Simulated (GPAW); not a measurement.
# PbO and the effect of the volume of the cell

```cif
data_structure
_symmetry_space_group_name_H-M 'P4/nmm:1'
_symmetry_Int_Tables_number 129
_cell_length_a 3.9900
_cell_length_b 3.9900
_cell_length_c 5.0100
_cell_angle_alpha 90.000
_cell_angle_beta 90.000
_cell_angle_gamma 90.000
_cell_volume 79.76
loop_
_atom_site_label
_atom_site_type_symbol
_atom_site_symmetry_multiplicity
_atom_site_Wyckoff_symbol
_atom_site_fract_x
_atom_site_fract_y
_atom_site_fract_z
_atom_site_occupancy
Pb1 Pb 2 c 0.50000 0.00000 0.76000 1
O1 O 2 a 0.50000 0.50000 0.00000 1
```

Kept alike: task dielectric tensor; functional PBE; k mesh 5 × 5 × 4; occupations fermi-dirac, width 0.001 eV; no spin polarisation. Program: GPAW, GPAW PAW data sets (gpaw-data 1.2.1), cutoff 650 eV. The mesh is that of the run's cell of 4 atoms. No spin-orbit coupling.

```tsv
volume of cell, f (times the cell shown)	free energy over the lowest row (meV/atom)
0.94	42.32
0.96	?
0.98	11.76
1	3.72
1.02	0.00
1.04	0.15
1.06	3.63
```

The cell shown is the unstrained one; x, y and z are its Cartesian axes; atoms keep their fractions.

**Question.** Fit the rows shown and predict the run at 0.96 times the cell shown.

**Answer.** A least-squares cubic through the rows shown is free energy = -9107.79 f³ + 32668.3 f² - 38302.8 f + 14746 (largest miss 0.025); at f = 0.96 it gives 24.46 meV/atom. The run gave: free energy over the lowest row 24.53 meV/atom.

The energy minimum lies between 1.02 and 1.04 times the cell shown, so the calculation favours a somewhat larger volume than the starting structure. Compression costs slightly more than an equal expansion about that minimum, the usual anharmonicity as closed-shell repulsion rises faster than bonding attraction weakens. In litharge-type PbO, a volume change at fixed shape and fractions stretches or squeezes the strong Pb–O bonds within the layers together with the soft gap between them, where the Pb lone pairs face each other. The stiffness seen here therefore probably owes much to the Pb–O bonds. The preference for expansion may reflect PBE's tendency to underbind, including its poor account of interlayer dispersion, but the curve can't separate the two.

The cubic interpolates well: 24.46 against 24.53 meV/atom. The miss still exceeds the largest fitting residual, as can happen when few points constrain several coefficients. Letting the axial ratio and the Pb height relax at each volume could only lower the energies, so the curvature doesn't give the bulk modulus under hydrostatic pressure.

Run times: 7 timed runs behind this (inputs of 4 atoms) took 5.2 to 6.1 min of wall time each (median 5.8 min), on one thread of Intel Xeon at 2.5 GHz (Skylake/Cascade Lake). The hosts were shared with other jobs, which can slow a run.
